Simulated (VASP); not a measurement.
Set up this calculation in VASP 6.6.1, as the native input.

* Task: single point
* Functional: PBEsol
* Potentials or basis: VASP PAW PBE potentials, release 64 (Ba_sv, O)
* Cutoff: 520 eV
* k mesh: 8 × 8 × 8
* Occupations: fermi-dirac, width 0.05 eV
* Spin: no spin polarisation
* Ladder: free
* Further INCAR settings: ALGO = Normal; EDIFF = 1e-07; NBANDS = 15

The structure of BaO lies in POSCAR:

```
BaO
1.0
    0.0000000000      2.7500000000      2.7500000000
    2.7500000000      0.0000000000      2.7500000000
    2.7500000000      2.7500000000      0.0000000000
Ba O
1 1
Direct
    0.0000000000      0.0000000000      0.0000000000
    0.5000000000      0.5000000000      0.5000000000
```

These files were run (other wordings do the same):

INCAR

```
PREC = Accurate
ENCUT = 520
EDIFF = 1E-7
ISMEAR = -1
SIGMA = 0.05
LREAL = False
LASPH = True
NELM = 60
ALGO = Normal
ISIF = 2
LWAVE = False
LCHARG = True
GGA = PS
LELF = True
LVHAR = True
NBANDS = 15
```

KPOINTS

```
Automatic mesh
0
Gamma
  8 8 8
```

Potentials or basis: VASP PAW PBE potentials, release 64 (Ba_sv, O).

The run is started by

```bash
$ cat potpaw_PBE.64/Ba_sv/POTCAR potpaw_PBE.64/O/POTCAR > POTCAR
$ mpirun -np 1 vasp_std > vasp.out
```

Results of the run:

The pressure is 1.4 GPa and the band gap on the k mesh is 1.79 eV, direct.

Caveat: the PAW data sets were made with another functional, which shifts forces and pressure a little; spin-orbit coupling is left out, which moves the levels of the heavy elements.

Run time: 34 s on 1 thread of AMD EPYC 7R43 64-Core Processor (Zen 3), with other jobs on the host, peak memory 0.14 GiB.
